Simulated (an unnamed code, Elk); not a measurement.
# Density of states of K

```cif
data_structure
_symmetry_space_group_name_H-M 'Im-3m'
_symmetry_Int_Tables_number 229
_cell_length_a 5.2360
_cell_length_b 5.2360
_cell_length_c 5.2360
_cell_angle_alpha 90.000
_cell_angle_beta 90.000
_cell_angle_gamma 90.000
_cell_volume 143.55
loop_
_atom_site_label
_atom_site_type_symbol
_atom_site_symmetry_multiplicity
_atom_site_Wyckoff_symbol
_atom_site_fract_x
_atom_site_fract_y
_atom_site_fract_z
_atom_site_occupancy
K1 K 2 a 0.00000 0.00000 0.00000 1
```

The runs use the primitive cell with vectors (-2.618, 2.618, 2.618), (2.618, -2.618, 2.618), (2.618, 2.618, -2.618) Å, to which the k mesh refers.

The structure is an experimental refinement, used without relaxation.

The calculation used Elk 11.2.3 with local patches, DFT, PBE, all-electron APW+lo, Dirac cores, scalar-relativistic bands.

The runs use a Γ-centred 8×8×8 k mesh, Fermi–Dirac smearing of 0.0816 eV, R·Kmax = 8 on the mean sphere radius, lmax = 10, no spin polarisation; local orbitals for empty d or f shells were added to the species files; the unnamed code's LAPW agrees with Elk's plain run of this crystal in finding no gap (where the two part, Elk's levels and gaps are left out).

States per eV and cell, averaged over 0.6 eV, from -2.6 to 5.9 eV, with energies (bin centres) from the Fermi level; empty bins are left out. The partial columns, the largest 4 alone, are parts inside the muffin-tin spheres by angular momentum, or the part between the spheres (interstitial), summed over atoms of an element.

```csv
E (eV),total,interstitial,K d,K p,K s
-2.4,0.01,0.01,0.00,0.00,0.00
-1.9,0.19,0.18,0.00,0.00,0.01
-1.3,0.40,0.37,0.00,0.01,0.02
-0.7,0.56,0.53,0.00,0.01,0.02
-0.1,0.81,0.75,0.01,0.02,0.03
0.5,1.00,0.92,0.03,0.03,0.02
1.0,1.06,0.97,0.05,0.03,0.01
1.6,1.51,1.34,0.12,0.04,0.01
2.2,1.26,1.08,0.15,0.02,0.01
2.8,1.76,1.44,0.28,0.03,0.02
3.3,1.72,1.35,0.33,0.03,0.01
3.9,1.41,1.08,0.29,0.02,0.02
4.5,2.34,1.66,0.59,0.03,0.05
5.1,2.74,1.68,1.01,0.02,0.03
5.7,3.49,1.90,1.53,0.03,0.03
```

Wall times: unnamed code, 2.4 s on one thread (processor not recorded). Some hosts were shared with other jobs. The unnamed code was a development build.
